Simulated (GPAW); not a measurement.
# Zr (P6_3/mmc) in GPAW: a series of runs, part 2 of 2

GPAW 26.7.0. The steps go on from the part before.

## (4) Relaxation of cell and atoms, PBE+D4

File run.py:

```python
from ase.calculators.mixing import SumCalculator
from ase.filters import FrechetCellFilter
from ase.io import write
from ase.optimize import BFGS
from ase.spacegroup import crystal
from dftd4.ase import DFTD4
from gpaw import GPAW, PW

# Zr 2c
atoms = crystal(['Zr'],
                basis=[[0.6666666667, 0.3333333333, 0.75]],
                spacegroup=194, setting=1,  # P6_3/mmc
                cellpar=[3.232, 3.232, 5.147, 90.0, 90.0, 120.0],
                primitive_cell=True)

calc = GPAW(mode=PW(600),
            xc='PBE',
            kpts={'size': (7, 7, 4), 'gamma': True},
            occupations={'name': 'fermi-dirac', 'width': 0.05},
            nbands=24,
            convergence={'density': 1e-05, 'energy': 1e-05},
            maxiter=150,
            txt='gpaw.txt')
atoms.calc = SumCalculator([calc, DFTD4(method='pbe')])
opt = BFGS(FrechetCellFilter(atoms), trajectory='relax.traj', logfile='-')
done = opt.run(fmax=0.02, steps=60)
calc.write('gs.gpw')
write('result.traj', atoms)
print('Converged:', done)
print('Cell:', atoms.cell.cellpar().round(4))
print('Volume:', round(atoms.get_volume(), 4))
print(atoms.get_scaled_positions().round(5))
```

Potentials or basis: GPAW PAW data sets (gpaw-data 1.2.1), pw.

Run with:

```
> OMP_NUM_THREADS=1 python run.py
```

It converged, with:

| Item | Value |
| --- | --- |
| Free energy | -15.2346 eV |
| Relaxed volume | 22.99 Å³/atom |
| Relaxed cell | a = 3.219 Å, b = 3.219 Å, c = 5.123 Å, α = 90.00°, β = 90.00°, γ = 120.00° |
| Space group after relaxing (to 0.05 Å) | P6_3/mmc (No. 194) |
| Energy gained by relaxing | 0.9 meV/atom |
| Ionic steps | 3 |
| Pressure after relaxing | 0.0 GPa |
| Band gap on the k mesh | none (metal or under the smearing width) |
| Dispersion energy per atom | -0.207 eV |

Stress tensor (GPa, compression positive):
```
 0.04  0.00  0.00
 0.00  0.04  0.00
 0.00  0.00 -0.05
```

The path:
```csv
step,energy change (eV),largest force (eV/Å),pressure (GPa),volume (Å³)
1,0.0000,0.0000,-1.19,46.56
2,-0.0010,0.0000,-0.85,46.39
3,-0.0018,0.0000,0.01,45.97
```

Final structure:
```yaml
crystal:
  lattice:
    - [3.21895, 0.00000, 0.00000]
    - [-1.60948, 2.78770, 0.00000]
    - [0.00000, 0.00000, 5.12297]
  atoms:
    - { symbol: Zr, position: [0.66667, 0.33333, 0.75000] }
    - { symbol: Zr, position: [0.33333, 0.66667, 0.25000] }
```

Levels at points of the mesh, in eV from the Fermi level:
```csv
k point,band 9,band 10,band 11,band 12,band 13,band 14,band 15,band 16
"(0.00, 0.00, 0.00)",-5.74,-3.12,0.80,0.80,0.96,1.15,1.50,1.50
"(0.00, 0.00, 0.50)",-4.02,-4.02,-0.02,-0.02,0.70,0.70,0.70,0.70
```

Caveat: the real-space grid changes only in steps as the cell moves; pairwise dispersion overbinds metals, which lowers pressure and volume.

## (5) Relaxation of cell and atoms, BLYP

File run.py:

```python
from ase.filters import FrechetCellFilter
from ase.io import read, write
from ase.optimize import LBFGS
from gpaw import GPAW, PW, setup_paths

setup_paths.insert(0, '.')

atoms = read('Zr.xyz')

calc = GPAW(mode=PW(600),
            xc='BLYP',
            kpts={'size': (7, 7, 4), 'gamma': True},
            occupations={'name': 'fermi-dirac', 'width': 0.05},
            nbands=24,
            convergence={'density': 1e-06, 'energy': 1e-06, 'eigenstates': 1e-10},
            eigensolver='davidson',
            maxiter=150,
            txt='gpaw.txt')
atoms.calc = calc
opt = LBFGS(FrechetCellFilter(atoms), trajectory='relax.traj', logfile='-')
done = opt.run(fmax=0.01, steps=60)
calc.write('gs.gpw')
write('result.traj', atoms)
print('Converged:', done)
print('Cell:', atoms.cell.cellpar().round(4))
print('Volume:', round(atoms.get_volume(), 4))
print(atoms.get_scaled_positions().round(5))
```

File Zr.xyz:

```xyz
2
Lattice="3.2320000000 0.0000000000 0.0000000000 -1.6160000000 2.7989941050 0.0000000000 0.0000000000 0.0000000000 5.1470000000" Properties=species:S:1:pos:R:3 pbc="T T T"
Zr     1.6160000002      0.9329980349      3.8602500000
Zr    -0.0000000002      1.8659960701      1.2867500000
```

Potentials or basis: PAW data sets generated in the run's folder for this functional, pw.

Run with:

```
> gpaw-setup -f BLYP Zr
> OMP_NUM_THREADS=1 python run.py
```

gpaw.txt:

```text
__  _  _
 | _ |_)|_||  |
 |__||  | ||/\| - 26.7.0

Input parameters:
  mode=PW(ecut=600.0),
  convergence={'density': 1e-06, 'energy': 1e-06, 'eigenstates': 1e-10},
  eigensolver=Davidson(niter=2),
  kpts=MonkhorstPack(size=(7, 7, 4), gamma=True),
  maxiter=150,
  nbands=24,
  occupations=Occupations(name='fermi-dirac', width=0.05),
  xc=XC(name='BLYP')

Diagonalizing LCAO Hamiltonian
Converting LCAO to pw mode

           Zr

        Zr

Atoms  # Å, Bohr magnetons
|   | symbol |         x |        y |        z |    initial magnetic moments |
|---|--------|-----------|----------|----------|-----------------------------|
| 0 |     Zr |  1.616000 | 0.932998 | 3.860250 | ( 0.0000,  0.0000,  0.0000) |
| 1 |     Zr | -0.000000 | 1.865996 | 1.286750 | ( 0.0000,  0.0000,  0.0000) |
[... 132 lines left out ...]
SCF iterations
|iter     | |      energy | eigst |  dens |
|---------|-|-------------|-------|-------|
|iter:   1| |  -12.444717 | +0.18 |       |
|iter:   2| |  -12.452351 | -0.59 | -1.40 |
|iter:   3| |  -12.367279 | -0.86 | -1.42 |
|iter:   4| |  -12.334911 | -2.30 | -1.83 |
|iter:   5| |  -12.339311 | -3.09 | -2.15 |
|iter:   6| |  -12.339259 | -4.42 | -3.10 |
|iter:   7| |  -12.339286 | -5.40 | -3.58 |
|iter:   8| |  -12.339287 | -6.63 | -4.33 |
|iter:   9| |  -12.339287c| -7.52 | -4.75 |
|iter:  10| |  -12.339287c| -8.44 | -5.57 |
|iter:  11| |  -12.339287c| -9.31 | -6.35c|
|iter:  12| |  -12.339287c|-10.24c| -6.88c|

Converged in 12 steps
Energy contributions relative to reference atoms: (reference = -195814.959751)

Energy contributions:
  Kinetic:           9.522099
  Coulomb:         -10.111124
  Zero:              0.811239
  External:          0.000000
  Xc:              -12.550799
  Entropy:          -0.021404
  Spinorbit:         0.000000
  ----------------------------
  Free energy:     -12.349989
  Extrapolated:    -12.339287
[... 187 lines left out ...]
SCF iterations
|iter     | |      energy | eigst |  dens |
|---------|-|-------------|-------|-------|
|iter:   1| |  -12.352879 |       |       |
|iter:   2| |  -12.352172 | -3.09 | -2.28 |
|iter:   3| |  -12.349615 | -2.76 | -2.30 |
|iter:   4| |  -12.347717 | -3.81 | -2.53 |
|iter:   5| |  -12.347871 | -4.74 | -3.31 |
|iter:   6| |  -12.347873 | -6.20 | -3.99 |
|iter:   7| |  -12.347873c| -7.11 | -4.64 |
|iter:   8| |  -12.347873c| -7.91 | -4.87 |
|iter:   9| |  -12.347873c| -8.68 | -5.38 |
|iter:  10| |  -12.347873c| -9.39 | -6.16c|
|iter:  11| |  -12.347873c|-10.28c| -6.53c|

Converged in 11 steps
Energy contributions relative to reference atoms: (reference = -195814.959751)

Energy contributions:
  Kinetic:           8.490826
  Coulomb:          -9.334942
  Zero:              0.810042
  External:          0.000000
  Xc:              -12.303111
  Entropy:          -0.021376
  Spinorbit:         0.000000
  ----------------------------
  Free energy:     -12.358561
  Extrapolated:    -12.347873
[... 31 lines left out ...]
Stress tensor  # eV/Ang^3
|         x |         y |         z |
|-----------|-----------|-----------|
| -0.014309 | -0.000000 |  0.000000 |
| -0.000000 | -0.014309 |  0.000000 |
|  0.000000 |  0.000000 | -0.013579 |

Forces  # eV/Ang
|       x |        y |        z |
|---------|----------|----------|
| 0.00000 |  0.00000 |  0.00000 |  # Zr   0
| 0.00000 | -0.00000 | -0.00000 |  # Zr   1

[... 417 lines left out ...]

Stress tensor  # eV/Ang^3
|         x |         y |        z |
|-----------|-----------|----------|
| -0.000258 |  0.000000 | 0.000000 |
|  0.000000 | -0.000258 | 0.000000 |
|  0.000000 |  0.000000 | 0.000533 |

Forces  # eV/Ang
|       x |        y |        z |
|---------|----------|----------|
| 0.00000 | -0.00000 |  0.00002 |  # Zr   0
| 0.00000 |  0.00000 | -0.00002 |  # Zr   1

Interpolating wave functions to new cell

           Zr
[... 140 lines left out ...]
SCF iterations
|iter     | |      energy | eigst |  dens |
|---------|-|-------------|-------|-------|
|iter:   1| |  -12.356926 |       |       |
|iter:   2| |  -12.356929 | -4.94 | -3.77 |
|iter:   3| |  -13.659272 | -0.75 | -3.75 |
|iter:   4| |  -12.354013 | -0.85 | -1.02 |
|iter:   5| |  -12.356807 | -2.41 | -2.79 |
|iter:   6| |  -12.356925 | -3.56 | -3.60 |
|iter:   7| |  -12.356936 | -4.62 | -4.40 |
|iter:   8| |  -12.356937c| -5.66 | -4.39 |
|iter:   9| |  -12.356937c| -6.94 | -4.46 |
|iter:  10| |  -12.356937c| -8.07 | -4.76 |
|iter:  11| |  -12.356938c| -8.58 | -5.06 |
|iter:  12| |  -12.356938c| -9.51 | -5.92 |
|iter:  13| |  -12.356938c|-10.86c| -5.89 |
|iter:  14| |  -12.356938c|-11.28c| -6.15c|

Converged in 14 steps
Energy contributions relative to reference atoms: (reference = -195814.959751)

Energy contributions:
  Kinetic:           6.041611
  Coulomb:          -7.481676
  Zero:              0.807053
  External:          0.000000
  Xc:              -11.713219
  Entropy:          -0.021413
  Spinorbit:         0.000000
  ----------------------------
  Free energy:     -12.367644
  Extrapolated:    -12.356938
[... 50 lines left out ...]
Atoms  # Å, Bohr magnetons
|   | symbol |         x |        y |        z |    initial magnetic moments |
|---|--------|-----------|----------|----------|-----------------------------|
| 0 |     Zr |  1.635850 | 0.944459 | 3.900740 | ( 0.0000,  0.0000,  0.0000) |
| 1 |     Zr | -0.000000 | 1.888917 | 1.300245 | ( 0.0000,  0.0000,  0.0000) |

Unit cell  # Å
| periodic |         x |         y |         z |  lengths |     angles |
|----------|-----------|-----------|-----------|----------|------------|
|      yes |  3.271701 | -0.000000 | -0.000000 | 3.271701 |  90.000000 |
|      yes | -1.635850 |  2.833376 |  0.000000 | 3.271701 |  90.000000 |
|      yes |  0.000000 |  0.000000 |  5.200985 | 5.200985 | 120.000000 |

Number of symmetries: 12
Symmetry operations  # r_c * U_cc + t_c -> r_c
|    | kind |            matrix            |
|----|------|------------------------------|
|  0 |  σ   |  1, 1, 0,  0,-1, 0,  0, 0, 1 |
|  1 |  S6  |  1, 1, 0, -1, 0, 0,  0, 0,-1 |
|  2 |  E   |  1, 0, 0,  0, 1, 0,  0, 0, 1 |
|  3 |  C2  |  1, 0, 0, -1,-1, 0,  0, 0,-1 |
|  4 |  C2  |  0, 1, 0,  1, 0, 0,  0, 0,-1 |
|  5 |  C3  |  0, 1, 0, -1,-1, 0,  0, 0, 1 |
|  6 |  S6  |  0,-1, 0,  1, 1, 0,  0, 0,-1 |
|  7 |  σ   |  0,-1, 0, -1, 0, 0,  0, 0, 1 |
|  8 |  σ   | -1, 0, 0,  1, 1, 0,  0, 0, 1 |
[... 174 lines left out ...]
No gap
No difference between direct/indirect transitions

Stress tensor  # eV/Ang^3
|        x |         y |        z |
|----------|-----------|----------|
| 0.000146 | -0.000000 | 0.000000 |
| 0.000000 |  0.000146 | 0.000000 |
| 0.000000 |  0.000000 | 0.000460 |

Forces  # eV/Ang
|        x |        y |        z |
|----------|----------|----------|
| -0.00000 |  0.00000 | -0.00011 |  # Zr   0
|  0.00000 | -0.00000 |  0.00011 |  # Zr   1
[... 7 lines left out ...]
Atoms  # Å, Bohr magnetons
|   | symbol |         x |        y |        z |    initial magnetic moments |
|---|--------|-----------|----------|----------|-----------------------------|
| 0 |     Zr |  1.636071 | 0.944586 | 3.899107 | ( 0.0000,  0.0000,  0.0000) |
| 1 |     Zr | -0.000000 | 1.889172 | 1.299704 | ( 0.0000,  0.0000,  0.0000) |

Unit cell  # Å
| periodic |         x |        y |         z |  lengths |     angles |
|----------|-----------|----------|-----------|----------|------------|
|      yes |  3.272141 | 0.000000 |  0.000000 | 3.272141 |  90.000000 |
|      yes | -1.636071 | 2.833758 | -0.000000 | 3.272141 |  90.000000 |
|      yes |  0.000000 | 0.000000 |  5.198810 | 5.198810 | 120.000000 |

Number of symmetries: 12
Symmetry operations  # r_c * U_cc + t_c -> r_c
|    | kind |            matrix            |
|----|------|------------------------------|
|  0 |  σ   |  1, 1, 0,  0,-1, 0,  0, 0, 1 |
|  1 |  S6  |  1, 1, 0, -1, 0, 0,  0, 0,-1 |
|  2 |  E   |  1, 0, 0,  0, 1, 0,  0, 0, 1 |
|  3 |  C2  |  1, 0, 0, -1,-1, 0,  0, 0,-1 |
|  4 |  C2  |  0, 1, 0,  1, 0, 0,  0, 0,-1 |
|  5 |  C3  |  0, 1, 0, -1,-1, 0,  0, 0, 1 |
|  6 |  S6  |  0,-1, 0,  1, 1, 0,  0, 0,-1 |
|  7 |  σ   |  0,-1, 0, -1, 0, 0,  0, 0, 1 |
|  8 |  σ   | -1, 0, 0,  1, 1, 0,  0, 0, 1 |
[... 111 lines left out ...]
SCF iterations
|iter     | |      energy | eigst |  dens |
|---------|-|-------------|-------|-------|
|iter:   1| |  -12.356965 |       |       |
|iter:   2| |  -12.356969 | -4.84 | -3.56 |
|iter:   3| |-82242609.365840 |+12.58 | -3.55 |
|iter:   4| |   15.652969 | +2.86 | +0.27 |
|iter:   5| |  -11.381870 | +1.44 | -0.67 |
|iter:   6| |  -12.224068 | +0.59 | -2.07 |
|iter:   7| |  -12.332685 | -0.16 | -2.39 |
|iter:   8| |  -12.351751 | -0.85 | -2.94 |
|iter:   9| |  -12.355814 | -1.51 | -3.15 |
|iter:  10| |  -12.356710 | -2.12 | -3.59 |
|iter:  11| |  -12.356920 | -2.75 | -3.61 |
|iter:  12| |  -12.356970 | -3.34 | -3.74 |
|iter:  13| |  -12.356980 | -3.92 | -3.83 |
|iter:  14| |  -12.356986c| -4.52 | -3.95 |
|iter:  15| |  -12.356988c| -5.14 | -3.89 |
|iter:  16| |  -12.356987c| -5.80 | -3.86 |
|iter:  17| |  -12.356984c| -6.82 | -3.92 |
|iter:  18| |  -12.356982c| -7.29 | -4.11 |
|iter:  19| |  -12.356982c| -7.39 | -4.51 |
|iter:  20| |  -12.356982c| -8.98 | -4.98 |
[... 55 lines left out ...]
Forces  # eV/Ang
|        x |        y |        z |
|----------|----------|----------|
| -0.00000 |  0.00000 |  0.00002 |  # Zr   0
|  0.00000 | -0.00000 | -0.00002 |  # Zr   1

# Writing to gs.gpw (mode='')
```

Results:

| Item | Value |
| --- | --- |
| Free energy | -12.3677 eV |
| Relaxed volume | 24.10 Å³/atom |
| Relaxed cell | a = 3.272 Å, b = 3.272 Å, c = 5.199 Å, α = 90.00°, β = 90.00°, γ = 120.00° |
| Space group after relaxing (to 0.05 Å) | P6_3/mmc (No. 194) |
| Energy gained by relaxing | 8.8 meV/atom |
| Ionic steps | 7 |
| Pressure after relaxing | 0.0 GPa |
| Band gap on the k mesh | none (metal or under the smearing width) |

The path:
| step | energy change (eV) | largest force (eV/Å) | pressure (GPa) | volume (Å³) |
| --- | --- | --- | --- | --- |
| 1 | 0.0000 | 0.0000 | 3.25 | 46.56 |
| 2 | -0.0086 | 0.0000 | 2.25 | 47.03 |
| 3 | -0.0176 | 0.0000 | 0.05 | 48.16 |
| 4 | -0.0176 | 0.0000 | 0.00 | 48.19 |
| 5 | -0.0177 | 0.0000 | -0.02 | 48.20 |
| 6 | -0.0177 | 0.0001 | -0.04 | 48.21 |
| 7 | -0.0177 | 0.0000 | -0.03 | 48.21 |

Final structure:
```
Zr
1.0
     3.27214    0.00000    0.00000
    -1.63607    2.83376    0.00000
     0.00000    0.00000    5.19881
Zr
2
Direct
  0.66667 0.33333 0.75000
  0.33333 0.66667 0.25000
```

Caveat: the real-space grid changes only in steps as the cell moves. BLYP gives volumes clearly too large for solids.

## (6) Single point, PBE

File run.py:

```python
from ase.dft.bandgap import bandgap
from ase.io import read, write
from ase.units import GPa
from gpaw import GPAW, PW

atoms = read('POSCAR')

calc = GPAW(mode=PW(600),
            xc='PBE',
            kpts={'size': (9, 9, 5), 'gamma': True},
            occupations={'name': 'methfessel-paxton', 'order': 0, 'width': 0.011},
            nbands=24,
            convergence={'density': 1e-05, 'energy': 1e-05},
            maxiter=150,
            txt='gpaw.txt')
atoms.calc = calc
energy = atoms.get_potential_energy()
forces = atoms.get_forces()
stress = atoms.get_stress()
calc.write('gs.gpw')
write('result.traj', atoms)
print(f'Energy: {energy:.6f} eV')
print('Forces (eV/A):')
print(forces.round(4))
print('Stress (GPa):', (stress / GPa).round(3))
print('Fermi level:', round(calc.get_fermi_level(), 4), 'eV')
print(f'Gap: {bandgap(calc)[0]:.4f} eV, direct: {bandgap(calc, direct=True)[0]:.4f} eV')
```

File POSCAR:

```
Zr
1.0
    3.2320000000      0.0000000000      0.0000000000
   -1.6160000000      2.7989941050      0.0000000000
    0.0000000000      0.0000000000      5.1470000000
Zr
2
Direct
    0.6666666667      0.3333333333      0.7500000000
    0.3333333333      0.6666666667      0.2500000000
```

Potentials or basis: GPAW PAW data sets (gpaw-data 1.2.1), pw.

Run with:

```
> OMP_NUM_THREADS=1 python run.py
```

Hardware: 1 thread of Arm Neoverse V2, shared host.

It converged, with:

```yaml
Free_energy: -14.8238 eV
Pressure: 0.2 GPa
Band_gap_on_the_k_mesh: none (metal or under the smearing width)
```

Stress tensor (GPa, compression positive):
```
-0.10  0.00  0.00
 0.00 -0.10  0.00
 0.00  0.00  0.93
```

Levels at points of the mesh, in eV from the Fermi level:
```csv
k point,band 10,band 11,band 12,band 13,band 14,band 15
"(0.00, 0.00, 0.00)",-3.06,0.82,0.82,0.97,1.12,1.51
```

## (7) The runs side by side

```csv
task,level,potentials or basis,cell,k mesh,smearing,optimizer,fmax,max steps,target pressure,eigensolver,gap on the mesh (eV),pressure (GPa),relaxed volume (Å³/atom)
relaxation of cell and atoms,RPBE+D3(BJ),"the program's PAW data sets (release 1.2.1) made for this functional, pw",relaxed to 10 GPa,7 × 7 × 4,fermi-dirac 0.05 eV,BFGS,0.05 eV/Å,40,10 GPa,-,none,10.0,-
relaxation of cell and atoms,PBEsol+D4,"PAW data sets generated in the run's folder for this functional, pw",relaxed,7 × 7 × 4,fermi-dirac 0.05 eV,LBFGS,0.05 eV/Å,60,-,-,none,0.1,22.21
relaxation of cell and atoms,PBE+D4,"GPAW PAW data sets (gpaw-data 1.2.1), pw",relaxed,7 × 7 × 4,fermi-dirac 0.05 eV,BFGS,0.02 eV/Å,60,-,-,none,0.0,22.99
relaxation of cell and atoms,BLYP,"PAW data sets generated in the run's folder for this functional, pw",relaxed,7 × 7 × 4,fermi-dirac 0.05 eV,LBFGS,0.01 eV/Å,60,-,davidson,none,0.0,24.10
single point,PBE,"GPAW PAW data sets (gpaw-data 1.2.1), pw",as given,9 × 9 × 5,gaussian 0.011 eV,-,-,-,-,-,none,0.2,-
```

Alike in all rows: no spin polarisation; cutoff (eV) 600.

Caveats: the real-space grid changes only in steps as the cell moves (some runs); pairwise dispersion overbinds metals, which lowers pressure and volume (some runs); the volume moved by over 15 % at a fixed basis, so the end points are rough (some runs).

Absolute energies hang on the potentials; compare differences alone.
